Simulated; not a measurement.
# BN: a jump into a vacancy on the B sites

The task, for BN: estimate the barrier for vacancy migration on the B sites.

Program: an electronic-structure code. Level of theory: DFT PBE+D3(BJ), scalar-relativistic, plane waves, PAW. These are calculated values, not measurements.

5 further runs of the same task are left out: 3 for a broken database entry, 2 set aside as unsound or not needed.

## (1) The starting structure

It takes space group P-6m2 (No. 187, hexagonal). The conventional cell has a = 5.013 Å, b = 5.013 Å, c = 6.617 Å, α = 90.00°, β = 90.00°, γ = 120.00°. B (site symmetry mm2) is surrounded by 3 N at 1.45 Å. Around B (site symmetry -6m2) lie 3 N at 1.45 Å. Around N (site symmetry -6m2) lie 3 B at 1.45 Å. N (site symmetry mm2) has 3 B at 1.45 Å as nearest neighbours. N (site symmetry mm2) is surrounded by 2 B at 1.45 Å.

The input asks for a charge of -3 e on the cell.

Structure file:

```cif
data_structure
_symmetry_space_group_name_H-M 'P-6m2'
_symmetry_Int_Tables_number 187
_cell_length_a 5.0129
_cell_length_b 5.0129
_cell_length_c 6.6168
_cell_angle_alpha 90.000
_cell_angle_beta 90.000
_cell_angle_gamma 120.000
_cell_volume 144.00
loop_
_atom_site_label
_atom_site_type_symbol
_atom_site_symmetry_multiplicity
_atom_site_Wyckoff_symbol
_atom_site_fract_x
_atom_site_fract_y
_atom_site_fract_z
_atom_site_occupancy
B1 B 3 k 0.50000 0.00000 0.50000 1
B2 B 3 j 0.33333 0.16667 0.00000 1
B3 B 1 c 0.33333 0.66667 0.00000 1
N1 N 1 a 0.00000 0.00000 0.00000 1
N2 N 3 j 0.50000 0.00000 0.00000 1
N3 N 3 k 0.33333 0.16667 0.50000 1
N4 N 1 d 0.33333 0.66667 0.50000 1
```

It is built from the cell relaxed beforehand with the same method (9.00 Å³/atom).

## (2) Setting up the jump

The supercell lacks one B atom, at fractional position (0.333, 0.167, 0.750), and holds 15 atoms and a charge of -3 e on a uniform background. Atom 2 (B), 2.51 Å away, is to jump into the empty site. The cell is fixed.

## (3) Relaxing around the vacancy

Input file input.yaml:

```yaml
crystal:
  lattice:
    - [-2.506438092, -4.3412781215, 0.0]
    - [-2.5064380921, 4.3412781214, 0.0]
    - [0.0, 0.0, -6.6168481391]
  atoms:
    - { symbol: B, position: [0.3333333333, 0.6666666667, 0.75] }
    - { symbol: B, position: [0.8333333333, 0.1666666667, 0.75] }
    - { symbol: B, position: [0.8333333333, 0.6666666667, 0.75] }
    - { symbol: B, position: [0.1666666667, 0.8333333333, 0.25] }
    - { symbol: B, position: [0.1666666667, 0.3333333333, 0.25] }
    - { symbol: B, position: [0.6666666667, 0.8333333333, 0.25] }
    - { symbol: B, position: [0.6666666667, 0.3333333333, 0.25] }
    - { symbol: "N", position: [0.3333333333, 0.1666666667, 0.25] }
    - { symbol: "N", position: [0.3333333333, 0.6666666667, 0.25] }
    - { symbol: "N", position: [0.8333333333, 0.1666666667, 0.25] }
    - { symbol: "N", position: [0.8333333333, 0.6666666667, 0.25] }
    - { symbol: "N", position: [0.1666666667, 0.8333333333, 0.75] }
    - { symbol: "N", position: [0.1666666667, 0.3333333333, 0.75] }
    - { symbol: "N", position: [0.6666666667, 0.8333333333, 0.75] }
    - { symbol: "N", position: [0.6666666667, 0.3333333333, 0.75] }
total_charge: -3
basis:
  ecutwfc: 420
kpoints:
  mp_grid: { grid: [6, 6, 4] }
hamiltonian:
  xc: pbe
  dispersion: d3bj
scf:
  occupations: { method: gaussian, width: 0.05 }
output:
  forces: true
  stress: true
  eigenvalues: true
relax:
  adjacent_minimum: "off"
  f_tol: 0.02
  max_steps: 50
```

On the command line:

```console
$ dft run input.yaml --threads 4 --pin off --max-ram 9216MiB --backend cpu --events-out ev --progress --plain --runs-dir out
```

Log:

```text
Warning: output.stress: scf.convergence.dr2_threshold = 1e-7 eV (the SCF's general default) is looser than the 1.5e-9 eV advised for a printed stress (1e-10 eV for each atom of the cell: 15). What an SCF threshold leaves in a stress goes as its square root, and in the free energy as the threshold itself, and one threshold admits the most on a small cell: of the crystals measured, under no hybrid functional and no lock of the moments, on runs that ended without the residual-converged pass, on stresses that held no estimate of that error, the worst erred by over 100 MPa in a component at 1e-7 eV an atom and by under 5 at 1e-10. Every solve of this run answers to scf.convergence.dr2_threshold, and the tensor of one is reported: a single SCF on the reported geometry and on this run's grids (its basis.xc_grid and basis.ecutrho_ratio typed), with scf.convergence.dr2_threshold at 1.5e-9 eV or tighter, prints it and tightens no other solve. Else set scf.convergence.dr2_threshold to 1.5e-9 eV or tighter. The threshold is an SCF's pass mark: one that does not reach it within its budget of iterations ends unconverged, or closes short of it on a stop that the run arms, and scf.convergence.dr2_threshold's page says what that costs each kind of run
Warning: RAYON_NUM_THREADS=4 ignored (pool sized by the plan → 4); use --threads N
Engine: dft, aarch64-unknown-linux-gnu
Pseudopotentials: kind: paw
Pseudopotential: B, paw, valence charge 3, recommended cutoff 420 eV (normal), B.paw
Pseudopotential: N, paw, valence charge 5, recommended cutoff 420 eV (normal), N.paw
Functional definition: PBE
  parameter kappa = 0.804
  parameter beta = 0.06672455060314922
  exchange = pbe_x(kappa = kappa, mu = beta*pi^2/3)
  correlation = pbe_c(beta = beta)
Crystal: 15 atoms, lattice volume = 143.998 Å³
Basis set: ecut = 420 eV, 2837 PW (Γ), exchange–correlation on 72×72×90 points (8 copies of the dense FFT grid, shifted against one another)
Bands: 47, of which v1, the nominal top of the filled ones, is band 32 counted from 1 (31 counted from 0)
Symmetry: 12 space group operations
Space group: P-6m2 (ITA 187), of the structure as read, at distance tolerance 5.2e-5 Å
k-points: 21 of 144 (time reversal used)
Non-local potential: B, projectors of the file, l = 0: 2, l = 1: 2, l = 2: 1
Non-local potential: N, projectors of the file, l = 0: 2, l = 1: 2, l = 2: 1
PAW form: soft (Blöchl's): semilocal exchange-correlation on the pseudo side does not see the compensation charge
PAW one-centre angular grid: B, 110 points (default); XC on 64 Gauss nodes
PAW one-centre angular grid: N, 110 points (default); XC on 64 Gauss nodes
Initial density: superposition of atomic densities (neutral atoms scaled as one to the charged cell's electrons: chi_scale 0, normalization atom), corrected by the library's trained network
Initial wavefunctions: pseudopotential atomic-orbital guess
Functional: x = pbe(κ = 0.804, μ = 0.2195149727645171), c = pbe(β = 0.06672455060314922)
SCF iter   1: F=—  HF=-4162.263139 eV  |F-HF|=—  |Δ(HF+E_count)|=         —  Δρ=8.34e-2  dr2=1.64e1  ethr=1.77e-3  ⟨swp⟩=7.8  Hψ=4989  notcnv=0  defer=57
preconditioner: auto → Resta (q_TF=auto, 2.383 Å⁻¹)  ε∞=3.8  [insulator: Δε(μ)=1.639 eV  Ē_g=14.721 eV  σ=0.050 eV  W_gap=1.00  n_scr=22 (ndim 8)  ℏωp=24.8 eV  f_vac=0.026  D(μ)=0.00/eV (n_scr^D=0)  ε∞_Penn≈3.8]
SCF iter   2: F=—  HF=-4157.755862 eV  |F-HF|=—  |Δ(HF+E_count)|=    4.51e0  Δρ=3.27e-2  dr2=1.65e0  ethr=1.77e-3  ⟨swp⟩=3.5  Hψ=2126  notcnv=0  defer=172
preconditioner: auto → LDOS  [metal: Δε(μ)=0.045 eV  Ē_g=14.721 eV  σ=0.050 eV  W_gap=0.42  n_scr=22 (ndim 8)  ℏωp=24.8 eV  f_vac=0.023  D(μ)=6.15/eV (n_scr^D=52)  β→1.0]
SCF iter   3: F=—  HF=-4157.247614 eV  |F-HF|=—  |Δ(HF+E_count)|=   5.08e-1  Δρ=1.87e-2  dr2=6.29e-1  ethr=1.77e-3  ⟨swp⟩=3.0  Hψ=1943  notcnv=0  defer=166
SCF iter   4: F=—  HF=-4157.220070 eV  |F-HF|=—  |Δ(HF+E_count)|=   2.75e-2  Δρ=5.05e-3  dr2=3.04e-2  ethr=9.83e-4  ⟨swp⟩=2.0  Hψ=1211  notcnv=0  defer=166
SCF iter   5: F=—  HF=-4157.227193 eV  |F-HF|=—  |Δ(HF+E_count)|=   7.12e-3  Δρ=1.83e-3  dr2=7.98e-3  ethr=4.75e-5  ⟨swp⟩=2.0  Hψ=1505  notcnv=0  defer=166
SCF iter   6: F=—  HF=-4157.227656 eV  |F-HF|=—  |Δ(HF+E_count)|=   4.63e-4  Δρ=8.12e-4  dr2=9.65e-4  ethr=1.25e-5  ⟨swp⟩=2.6  Hψ=1434  notcnv=0  defer=166
SCF iter   7: F=—  HF=-4157.227835 eV  |F-HF|=—  |Δ(HF+E_count)|=   1.79e-4  Δρ=5.00e-4  dr2=1.01e-3  ethr=1.51e-6  ⟨swp⟩=2.6  Hψ=1493  notcnv=0  defer=166
SCF iter   8: F=—  HF=-4157.227807 eV  |F-HF|=—  |Δ(HF+E_count)|=   2.77e-5  Δρ=1.49e-4  dr2=4.42e-5  ethr=1.51e-6  ⟨swp⟩=1.0  Hψ=821  notcnv=0  defer=166
SCF iter   9: F=-4157.227800 eV  HF=-4157.227805 eV  |F-HF|=5.09e-6  |Δ(HF+E_count)|=   1.36e-6  Δρ=6.41e-5  dr2=7.95e-6  ethr=1.56e-8  ⟨swp⟩=16.0  Hψ=6219  notcnv=0
SCF 1 converged in 9 iterations: F = -4157.227800 eV  dr2 = 7.95e-6
relax step   1: F+E_penalty+E_count = -4157.22780034 eV  Δ(F+E_penalty+E_count) = +0.000e0 eV  max|allowed force component| = 2.290e0 eV/Å  Δτ_max = 0.0000 Å  (9 SCF iters, dr2 threshold 1.00e-5 eV, accepted)
Initial density: handed on by an earlier stage of this run
Initial wavefunctions: those handed on with the density
iter 1 solved again at ethr=9.39e-4 eV; its pass at ethr=3.10e-3 eV (dr2=6.01e-1 eV) is discarded
SCF iter   1: F=—  HF=-4157.461740 eV  |F-HF|=—  |Δ(HF+E_count)|=         —  Δρ=1.41e-2  dr2=6.04e-1  ethr=9.39e-4  ⟨swp⟩=1.0  Hψ=2665  notcnv=0  defer=149
preconditioner: auto → Kerker (q_TF=auto, 2.383 Å⁻¹)  [metal: Δε(μ)=0.017 eV  Ē_g=14.815 eV  σ=0.050 eV  W_gap=0.19  n_scr=22 (ndim 8)  ℏωp=24.8 eV  f_vac=0.002  D(μ)=5.65/eV (n_scr^D=40)]
SCF iter   2: F=—  HF=-4157.426092 eV  |F-HF|=—  |Δ(HF+E_count)|=   3.56e-2  Δρ=4.63e-3  dr2=8.94e-2  ethr=9.39e-4  ⟨swp⟩=1.0  Hψ=829  notcnv=0  defer=149
SCF iter   3: F=—  HF=-4157.420346 eV  |F-HF|=—  |Δ(HF+E_count)|=   5.75e-3  Δρ=2.40e-3  dr2=4.01e-3  ethr=1.40e-4  ⟨swp⟩=1.0  Hψ=829  notcnv=0  defer=158
SCF iter   4: F=—  HF=-4157.419883 eV  |F-HF|=—  |Δ(HF+E_count)|=   4.63e-4  Δρ=1.81e-3  dr2=1.29e-2  ethr=6.26e-6  ⟨swp⟩=2.1  Hψ=1100  notcnv=0  defer=158
SCF iter   5: F=—  HF=-4157.419348 eV  |F-HF|=—  |Δ(HF+E_count)|=   5.35e-4  Δρ=2.93e-4  dr2=5.75e-4  ethr=6.26e-6  ⟨swp⟩=1.0  Hψ=843  notcnv=0  defer=158
SCF iter   6: F=—  HF=-4157.419291 eV  |F-HF|=—  |Δ(HF+E_count)|=   5.63e-5  Δρ=1.99e-4  dr2=1.33e-4  ethr=8.99e-7  ⟨swp⟩=1.6  Hψ=913  notcnv=0  defer=158
SCF iter   7: F=—  HF=-4157.419287 eV  |F-HF|=—  |Δ(HF+E_count)|=   4.72e-6  Δρ=1.35e-4  dr2=5.93e-5  ethr=1.56e-7  ⟨swp⟩=10.8  Hψ=4804  notcnv=0
SCF iter   8: F=-4157.419278 eV  HF=-4157.419285 eV  |F-HF|=6.46e-6  |Δ(HF+E_count)|=   2.00e-6  Δρ=4.64e-5  dr2=7.25e-6  ethr=9.27e-8  ⟨swp⟩=4.0  Hψ=2619  notcnv=0
SCF 2 converged in 8 iterations: F = -4157.419278 eV  dr2 = 7.25e-6
relax step   2: F+E_penalty+E_count = -4157.41927825 eV  Δ(F+E_penalty+E_count) = -1.915e-1 eV  max|allowed force component| = 1.024e0 eV/Å  Δτ_max = 0.0277 Å  (8 SCF iters, dr2 threshold 1.00e-4 eV, accepted)
iter 1 solved again at ethr=5.42e-4 eV; its pass at ethr=3.10e-3 eV (dr2=3.47e-1 eV) is discarded
SCF iter   1: F=—  HF=-4157.476840 eV  |F-HF|=—  |Δ(HF+E_count)|=         —  Δρ=1.04e-2  dr2=3.47e-1  ethr=5.42e-4  ⟨swp⟩=1.0  Hψ=2575  notcnv=0  defer=147
preconditioner: auto → Kerker (q_TF=auto, 2.383 Å⁻¹)  [metal: Δε(μ)=0.012 eV  Ē_g=14.818 eV  σ=0.050 eV  W_gap=0.13  n_scr=22 (ndim 8)  ℏωp=24.8 eV  f_vac=0.002  D(μ)=5.78/eV (n_scr^D=52)]
SCF iter   2: F=—  HF=-4157.459066 eV  |F-HF|=—  |Δ(HF+E_count)|=   1.78e-2  Δρ=3.17e-3  dr2=4.14e-2  ethr=5.42e-4  ⟨swp⟩=1.0  Hψ=829  notcnv=0  defer=147
SCF iter   3: F=—  HF=-4157.456319 eV  |F-HF|=—  |Δ(HF+E_count)|=   2.75e-3  Δρ=1.56e-3  dr2=3.96e-3  ethr=6.47e-5  ⟨swp⟩=1.0  Hψ=829  notcnv=0  defer=158
SCF iter   4: F=—  HF=-4157.455689 eV  |F-HF|=—  |Δ(HF+E_count)|=   6.30e-4  Δρ=4.80e-4  dr2=1.41e-3  ethr=6.19e-6  ⟨swp⟩=2.0  Hψ=947  notcnv=0  defer=158
SCF iter   5: F=—  HF=-4157.455596 eV  |F-HF|=—  |Δ(HF+E_count)|=   9.28e-5  Δρ=1.61e-4  dr2=7.48e-5  ethr=2.20e-6  ⟨swp⟩=1.0  Hψ=829  notcnv=0  defer=158
SCF iter   6: F=-4157.455572 eV  HF=-4157.455573 eV  |F-HF|=1.11e-6  |Δ(HF+E_count)|=   2.26e-5  Δρ=4.47e-5  dr2=4.67e-6  ethr=1.02e-7  ⟨swp⟩=12.0  Hψ=4758  notcnv=0
SCF 3 converged in 6 iterations: F = -4157.455572 eV  dr2 = 4.67e-6
relax step   3: F+E_penalty+E_count = -4157.45557222 eV  Δ(F+E_penalty+E_count) = -3.629e-2 eV  max|allowed force component| = 9.129e-2 eV/Å  Δτ_max = 0.0152 Å  (6 SCF iters, dr2 threshold 6.55e-5 eV, accepted)
SCF iter   1: F=—  HF=-4157.456205 eV  |F-HF|=—  |Δ(HF+E_count)|=         —  Δρ=6.46e-4  dr2=1.55e-3  ethr=8.59e-5  ⟨swp⟩=1.4  Hψ=1334  notcnv=0  defer=21
preconditioner: auto → Kerker (q_TF=auto, 2.383 Å⁻¹)  [metal: Δε(μ)=0.015 eV  Ē_g=14.793 eV  σ=0.050 eV  W_gap=0.17  n_scr=22 (ndim 8)  ℏωp=24.8 eV  f_vac=0.001  D(μ)=8.43/eV (n_scr^D=96)]
SCF iter   2: F=—  HF=-4157.456141 eV  |F-HF|=—  |Δ(HF+E_count)|=   6.34e-5  Δρ=2.13e-4  dr2=2.87e-4  ethr=2.43e-6  ⟨swp⟩=1.1  Hψ=1157  notcnv=0  defer=21
SCF iter   3: F=—  HF=-4157.456105 eV  |F-HF|=—  |Δ(HF+E_count)|=   3.61e-5  Δρ=1.17e-4  dr2=7.30e-5  ethr=4.49e-7  ⟨swp⟩=1.2  Hψ=839  notcnv=0  defer=21
SCF iter   4: F=—  HF=-4157.456095 eV  |F-HF|=—  |Δ(HF+E_count)|=   1.04e-5  Δρ=3.92e-5  dr2=3.48e-6  ethr=1.14e-7  ⟨swp⟩=1.3  Hψ=843  notcnv=0  defer=21
iter 5 did not close the SCF: its close was put off for the readings that it lacked (scf_convergence_deferred on its scf_iter line)
SCF iter   5: F=-4157.456094 eV  HF=-4157.456094 eV  |F-HF|=1.74e-7  |Δ(HF+E_count)|=   7.79e-7  Δρ=1.33e-5  dr2=3.78e-7  ethr=5.44e-9  ⟨swp⟩=2.0  Hψ=1169  notcnv=0  defer=21
SCF iter   6: F=-4157.456094 eV  HF=-4157.456094 eV  |F-HF|=1.37e-9  |Δ(HF+E_count)|=   4.41e-8  Δρ=2.90e-6  dr2=1.96e-8  ethr=5.91e-10  ⟨swp⟩=7.4  Hψ=4271  notcnv=0
SCF 4 converged in 6 iterations: F = -4157.456094 eV  dr2 = 1.96e-8
relax step   4: F+E_penalty+E_count = -4157.45609393 eV  Δ(F+E_penalty+E_count) = -5.217e-4 eV  max|allowed force component| = 1.340e-2 eV/Å  Δτ_max = 0.0022 Å  (6 SCF iters, dr2 threshold 5.21e-7 eV, accepted)
iter 1 solved again at ethr=3.03e-11 eV; its pass at ethr=3.10e-3 eV (dr2=1.94e-8 eV) is discarded
SCF iter   1: F=—  HF=-4157.456113 eV  |F-HF|=—  |Δ(HF+E_count)|=         —  Δρ=2.87e-6  dr2=1.96e-8  ethr=3.03e-11  ⟨swp⟩=1.0  Hψ=2478  notcnv=0
preconditioner: auto → Kerker (q_TF=auto, 2.383 Å⁻¹)  [metal: Δε(μ)=0.019 eV  Ē_g=14.793 eV  σ=0.050 eV  W_gap=0.22  n_scr=22 (ndim 8)  ℏωp=24.8 eV  f_vac=0.001  D(μ)=8.45/eV (n_scr^D=96)]
iter 2 did not close the SCF: its close was put off for the readings that it lacked (scf_convergence_deferred on its scf_iter line)
SCF iter   2: F=-4157.456094 eV  HF=-4157.456094 eV  |F-HF|=1.73e-9  |Δ(HF+E_count)|=   1.94e-5  Δρ=1.92e-6  dr2=8.33e-9  ethr=3.03e-11  ⟨swp⟩=1.0  Hψ=826  notcnv=0
iter 3 did not close the SCF: its close was put off for the readings that it lacked (scf_convergence_deferred on its scf_iter line)
SCF iter   3: F=-4157.456094 eV  HF=-4157.456094 eV  |F-HF|=1.26e-10  |Δ(HF+E_count)|=   3.95e-9  Δρ=5.39e-7  dr2=8.23e-10  ethr=1.30e-11  ⟨swp⟩=2.0  Hψ=1222  notcnv=0
iter 4 did not close the SCF: its close was put off for the readings that it lacked (scf_convergence_deferred on its scf_iter line)
SCF iter   4: F=-4157.456094 eV  HF=-4157.456094 eV  |F-HF|=2.90e-10  |Δ(HF+E_count)|=  3.33e-10  Δρ=2.77e-7  dr2=3.65e-10  ethr=1.29e-12  ⟨swp⟩=2.3  Hψ=1418  notcnv=0
iter 5 did not close the SCF: its close was put off for the readings that it lacked (scf_convergence_deferred on its scf_iter line)
SCF iter   5: F=-4157.456094 eV  HF=-4157.456094 eV  |F-HF|=4.73e-11  |Δ(HF+E_count)|=  3.64e-12  Δρ=1.13e-7  dr2=6.12e-11  ethr=1.00e-12  ⟨swp⟩=1.0  Hψ=826  notcnv=0
SCF iter   6: F=-4157.456094 eV  HF=-4157.456094 eV  |F-HF|=1.00e-11  |Δ(HF+E_count)|=  4.55e-12  Δρ=4.41e-8  dr2=1.07e-11  ethr=1.00e-12  ⟨swp⟩=1.0  Hψ=1897  notcnv=0
SCF 5 converged in 6 iterations: F = -4157.456094 eV  dr2 = 1.07e-11
relax step   5: F+E_penalty+E_count = -4157.45609394 eV  Δ(F+E_penalty+E_count) = -8.379e-9 eV  max|allowed force component| = 1.337e-2 eV/Å  Δτ_max = 0.0000 Å  (6 SCF iters, accepted)
SCF converged after 6 iterations
Free energy (F): -4157.456094 eV
Harris-Foulkes:  -4157.456094 eV  (|F-HF|=1.00e-11)
Internal energy: -4157.445530 eV  (E = F + TS)
E sigma→0 (E₀):  -4157.450812 eV
Entropy (-TS):   -0.010564 eV (-0.704 meV/atom)
Fermi energy:    7.530658 eV
--- Per-component energies (eV) ---
  E_band       = -155.996400
  E_kinetic    = 1462.371042
  E_local      = -2753.186895  (includes V_loc(G=0)·N_el)
  E_nonlocal   = 457.702601
  E_hartree    = 885.232790
  E_xc         = -732.397907
  E_vxc        = -912.111655  (∫ρ·V_xc dr)
  E_paw        = -1577.137073  (= ΣΔE_a)
  E_vpaw       = -181.237868  (= ΣTr[D̂ρ^β])
  E_aug_tail   = 0.000813  (compensation charges beyond the density's cutoff)
  E_ewald      = -1897.999677
  E_disp       = -2.031224  (pairwise vdW)
  E_smearing   = -0.010564  (= −TS)
  E_closure    = -0.000000  (closes the sum)
  E_deformation_potential = -38.077920  (in the stress; not in F)
  Σ components = -4157.456094   (vs F -4157.456094, Δ=0.00e0)
--- Forces (eV/Å), atoms counted from 1 ---
  atom   1  B      0.00189411     0.00109356     0.00000000
  atom   2  B     -0.00189411     0.00109356     0.00000000
  atom   3  B      0.00000000    -0.00218713     0.00000000
  atom   4  B      0.00217560    -0.00125608    -0.00000000
  atom   5  B     -0.00000000     0.00251217    -0.00000000
  atom   6  B     -0.00000000     0.00000000    -0.00000000
  atom   7  B     -0.00217560    -0.00125608    -0.00000000
  atom   8  N      0.00000000     0.00000000     0.00000000
  atom   9  N     -0.00242381    -0.00139939     0.00000000
  atom  10  N      0.00242381    -0.00139939     0.00000000
  atom  11  N     -0.00000000     0.00279877     0.00000000
  atom  12  N     -0.01158068     0.00668611    -0.00000000
  atom  13  N      0.00000000    -0.01337222     0.00000000
  atom  14  N     -0.00000000     0.00000000    -0.00000000
  atom  15  N      0.01158068     0.00668611    -0.00000000
  max |Σ_I F_I| component: 3.21e-16 eV/Å
--- Stress (GPa, compression-positive) ---
       -3.240452      -0.000000       0.000000
       -0.000000      -3.240452      -0.000000
        0.000000      -0.000000     -15.085060
  P = ⅓ Tr σ = -7.1887 GPa (-71.887 kbar)
--- Band table (eV; the first three rows and the last of 21) ---
  k-point 0: bands = ["-15.2286", "-12.1447", "-12.1447", "-12.1088", "-11.3247", "-8.8067", "-7.6237", "-7.6237", "-6.4773", "-6.4330", "-6.4330", "-2.9705", "-2.7882", "-2.7882", "-1.6935", "-1.6935", "-1.6583", "0.8863", "1.1248", "1.1248", "1.4488", "1.4815", "1.4815", "1.6702", "1.8310", "3.0752", "3.0752", "4.7214", "5.0109", "5.0109", "7.4313", "7.4313", "7.6573", "7.8576", "7.8576", "8.8051", "10.5154", "10.5154", "12.1683", "12.1683", "12.2363", "13.7831", "14.0251", "14.0251", "14.5830", "15.3195", "15.3195"]
  k-point 1: bands = ["-15.2270", "-12.1444", "-12.1444", "-12.1083", "-11.3334", "-8.8053", "-7.6208", "-7.6208", "-6.4820", "-6.4391", "-6.4391", "-2.8434", "-2.7953", "-2.7953", "-1.6934", "-1.6934", "-1.6582", "0.6266", "1.1254", "1.1254", "1.3397", "1.5388", "1.5388", "1.7820", "1.8307", "3.0748", "3.0748", "4.7928", "4.9967", "4.9967", "7.3462", "7.3462", "7.4546", "7.9020", "7.9020", "9.5396", "10.2508", "10.2508", "12.2405", "12.2548", "12.2548", "12.9958", "14.0254", "14.0254", "14.3755", "15.6022", "15.6022"]
  k-point 2: bands = ["-15.2256", "-12.1442", "-12.1442", "-12.1079", "-11.3422", "-8.8039", "-7.6179", "-7.6179", "-6.4869", "-6.4454", "-6.4454", "-2.8025", "-2.8025", "-2.7010", "-1.6937", "-1.6937", "-1.6584", "0.3576", "1.1252", "1.1252", "1.2574", "1.5986", "1.5986", "1.8302", "1.8741", "3.0740", "3.0740", "4.8717", "4.9735", "4.9735", "7.2542", "7.2880", "7.2880", "7.9406", "7.9406", "9.9927", "9.9927", "10.9634", "11.5437", "12.2287", "12.3299", "12.3299", "14.0254", "14.0254", "14.2376", "15.8715", "15.9248"]
  k-point 20: bands = ["-13.7419", "-13.7087", "-13.6836", "-11.5479", "-10.4224", "-10.0462", "-8.4840", "-7.2890", "-5.4936", "-4.7113", "-3.0917", "-3.0740", "-3.0595", "-1.4952", "-1.4738", "-1.4371", "-1.4166", "-0.8684", "-0.7571", "-0.6467", "-0.5679", "0.6802", "1.3061", "1.8634", "1.9422", "2.0794", "2.5302", "3.9244", "4.3820", "4.9009", "5.9256", "6.8703", "7.2669", "10.6482", "10.6852", "10.8078", "11.0074", "12.3085", "12.8165", "12.9689", "14.4538", "14.6400", "14.6890", "14.7850", "14.8098", "14.8406", "14.9703"]
--- Relaxed structure (5 steps of the walk, 5 accepted, 0 SCFs on fresh bases) ---
  F+E_penalty+E_count = -4157.45609394 eV   max|allowed force component| = 1.337e-2 eV/Å
  atoms:
    - { symbol: B, position: [0.3248953799782768, 0.6624476899891384, 0.7500000000000001] }
    - { symbol: B, position: [0.8375523100108617, 0.1751046200217234, 0.7500000000000001] }
    - { symbol: B, position: [0.8375523100108617, 0.6624476899891384, 0.7500000000000001] }
    - { symbol: B, position: [0.16719732103895407, 0.8343946420779079, 0.25000000000000006] }
    - { symbol: B, position: [0.16719732103895393, 0.33280267896104615, 0.25000000000000006] }
    - { symbol: B, position: [0.6666666666666666, 0.8333333333333335, 0.25000000000000006] }
    - { symbol: B, position: [0.6656053579220923, 0.33280267896104615, 0.25000000000000006] }
    - { symbol: N, position: [0.33333333333333337, 0.1666666666666667, 0.25000000000000006] }
    - { symbol: N, position: [0.33365214551918887, 0.6668260727595944, 0.25000000000000006] }
    - { symbol: N, position: [0.8331739272404057, 0.16634785448081146, 0.25000000000000006] }
    - { symbol: N, position: [0.8331739272404056, 0.6668260727595945, 0.25000000000000006] }
    - { symbol: N, position: [0.16201568034112163, 0.8240313606822431, 0.7500000000000001] }
    - { symbol: N, position: [0.1620156803411215, 0.33798431965887854, 0.7500000000000001] }
    - { symbol: N, position: [0.6666666666666666, 0.8333333333333335, 0.7500000000000001] }
    - { symbol: N, position: [0.6759686393177571, 0.33798431965887854, 0.7500000000000001] }
```

Run time: 14 s. Hardware: 4 threads of Arm Neoverse V2, shared host; peak memory 0.5 GiB.

The steps of the relaxation:

| step | energy from step 1 (eV/cell) | largest force component (eV/Å) |
| --- | --- | --- |
| 1 | 0.0000 | 2.2898 |
| 2 | -0.1915 | 1.0237 |
| 3 | -0.2278 | 0.0913 |
| 4 | -0.2283 | 0.0134 |
| 5 | -0.2283 | 0.0134 |

Step 1 is the start.

(Continued in part 2 of 3.)
